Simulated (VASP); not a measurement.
TaSe2:

```
CELL_PARAMETERS angstrom
3.50985 0.00000 0.00000
-1.75492 3.03962 0.00000
0.00000 0.00000 6.59960
ATOMIC_POSITIONS crystal
Ta 0.00000 0.00000 0.00000
Se 0.33333 0.66667 0.24661
Se 0.66667 0.33333 0.75339
```

The cell is a database's computed one.

Program: VASP 6.6.1. Alike in all runs: potentials or basis VASP PAW PBE potentials, release 64 (Ta_pv, Se); cell as given; cutoff (eV) 520. Hardware: 1 thread of Intel(R) Xeon(R) Platinum 8259CL CPU @ 2.50GHz (Skylake/Cascade Lake), with other jobs on the host.

Problem. Order these runs on this cell by their wall time, lowest first.
A. task single point; level PBE; spin off; k mesh 9 × 9 × 4; smearing gaussian 0.011 eV
B. task band structure; level PBEsol; spin SOC, no magnetisation; k mesh 7 × 7 × 3; smearing fermi-dirac 0.05 eV
C. task band structure; level BLYP; spin off; k mesh 9 × 9 × 4; smearing fermi-dirac 0.05 eV

Solution. A (54 s), C (140 s), B (760 s).
